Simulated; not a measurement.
# Straining OsRu

Method: DFT PBE, scalar-relativistic, plane waves, PAW. Run with 420 eV cutoff, 18×18×10 k-mesh, Gaussian smearing of 0.10 eV, no spin polarisation.

Reference structure (relaxed):

```
CELL_PARAMETERS angstrom
2.73519 0.00000 0.00000
-1.36759 2.36874 0.00000
0.00000 0.00000 4.32807
ATOMIC_POSITIONS crystal
Ru 0.33333 0.66667 0.00000
Os 0.66667 0.33333 0.50000
```

Deformation: uniaxial strain along c, with the lengths of a and b and the atoms relaxed and the angles held, all within the symmetry that the strain leaves. Energies are extrapolated to zero smearing. Stress is positive in compression, on the Cartesian axes of the cell above.

Spin–orbit coupling is left out, which can shift energies with elements as heavy as these.

```csv
strain (%),ΔE (meV/atom),a (Å),b (Å),c (Å),σxx (GPa),σyy (GPa),σzz (GPa)
-4.0,44.5,2.766,2.766,4.155,-0.01,-0.01,26.01
-2.0,11.0,2.749,2.749,4.242,0.00,0.00,12.48
+0.0,0.0,2.735,2.735,4.328,-0.02,-0.02,-0.02
+2.0,10.0,2.723,2.723,4.415,0.00,0.00,-11.79
+4.0,39.5,2.714,2.714,4.501,-0.04,-0.04,-22.48
```

Wall times with 2 atoms in the input, where recorded: PBE single point, 7.4 s; PBE cell relaxation (4 runs), 3.5 to 3.7 min each. They ran on one thread (processor not recorded). The times give a sense of scale, and aren't a controlled comparison. The program was a development build.
